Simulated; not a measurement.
VRu: a fit and a missing row

VRu, Pm-3m, a = 2.971 Å. The structure is a COD entry; whether it is the stable form wasn't checked. The program: PBEsol, PAW, 420 eV, Γ-centred 14×14×14 mesh on 2 atoms, Gaussian smearing 0.10 eV; collinear spin, largest moment 0.3 μB. Symmetry fixes shape and atoms, so the cell is only scaled; pressure is positive in compression.

```tsv
V (Å³/atom)	P (GPa)
12.328	19.29
12.722	8.76
13.115	0.00
13.509	?
13.902	-13.44
```

Q: Take V0 = 13.115 Å³/atom, fit the third-order Birch–Murnaghan form to the other rows, and predict the missing pressure.

A: With the Eulerian strain f = ½[(V0/V)^(2/3) − 1] and y = P/[3f(1 + 2f)^(5/2)], the form is the line y = B0 + 1.5 B0 (B0′ − 4) f. Rows (f, y): 0.02106, 275.4; 0.01024, 271.1; -0.01905, 259.2. Means f = 0.004083, y = 268.57; Σ(Δf)² = 0.0008613, ΣΔfΔy = 0.3483; the slope is their ratio. y = 266.9 + 404.4 f GPa, so B0 = 266.9 GPa and B0′ = 4 + 2 × (404.4)/(3 × 266.9) = 5.01. At V = 13.509, f = -0.00977, y = 262.95 and P = -7.34 GPa. The run gave -7.28 GPa, so the fit is 0.06 GPa too low, a small miss on the scale of the series. Note that the largest moment runs from 0.00 to 0.58 μB along the series.

The largest moment runs from 0.00 to 0.58 μB along the series, so B0 and B0′ hold the change of the moment too.

Wall time of the runs with 2 atoms in the input, where recorded: PBEsol single point (4 runs), 11 to 27 s each on one thread of Arm Neoverse V2; PBEsol cell relaxation, 65 s on one thread of Arm Neoverse V1. This isn't a like-for-like benchmark. The hosts were shared, so the times are rough. The program was a development build.
